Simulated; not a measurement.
The system is NbRu.

```xyz
2
Lattice="3.1840 0.0000 0.0000 0.0000 3.1840 0.0000 0.0000 0.0000 3.1840" Properties=species:S:1:pos:R:3 pbc="T T T"
Ru    1.5920    1.5920    1.5920
Nb    0.0000    0.0000    0.0000
```

- Program: an electronic-structure code
- Task: relaxation of cell and atoms
- Functional: PBE
- Dispersion: D3(BJ)-ATM
- Potentials or basis: built-in PAW
- Cutoff: 420 eV (not typed: the program's choice for these potentials)
- k mesh: 8 × 8 × 8
- Occupations: fermi-dirac, width 0.05 eV
- Spin: no spin polarisation

At the start: volume 16.14 Å³/atom.

Problem. How do energy, volume and symmetry change on relaxing?

Solution. It ends after 5 steps and the volume is 15.62 Å³/atom (-3.2 %); space group Pm-3m (No. 221, to 0.05 Å).

Step by step:
```
step  energy change (eV)  largest force (eV/Å)  volume (Å³)
   1              0.0000                0.0000        32.28
   2             -0.0252                0.0000        31.35
   3             -0.0256                0.0000        31.23
   4             -0.0256                0.0000        31.23
   5             -0.0252                0.0000        31.23
```

Final structure:
```cif
data_structure
_symmetry_space_group_name_H-M 'P 1'
_symmetry_Int_Tables_number 1
_cell_length_a 3.1492
_cell_length_b 3.1492
_cell_length_c 3.1492
_cell_angle_alpha 90.000
_cell_angle_beta 90.000
_cell_angle_gamma 90.000
_cell_volume 31.23
loop_
_atom_site_label
_atom_site_type_symbol
_atom_site_fract_x
_atom_site_fract_y
_atom_site_fract_z
_atom_site_occupancy
Ru1 Ru 0.50000 0.50000 0.50000 1
Nb1 Nb 0.00000 0.00000 0.00000 1
```

Caveat: the plane-wave basis is chosen anew once the cell has moved, so the energies of steps on either side of that aren't comparable; pairwise dispersion overbinds metals, which lowers pressure and volume.

Cost: the run behind this (2 atoms in its input) took 5.7 s of wall time on 2 threads of Arm Neoverse V1, with a peak memory of 0.31 GiB. The command was `dft run input.yaml --threads 2 --pin off --max-ram 5632MiB --backend cpu --events-out ev --progress --plain --runs-dir out`. The host was shared with other jobs. The program was a development build.
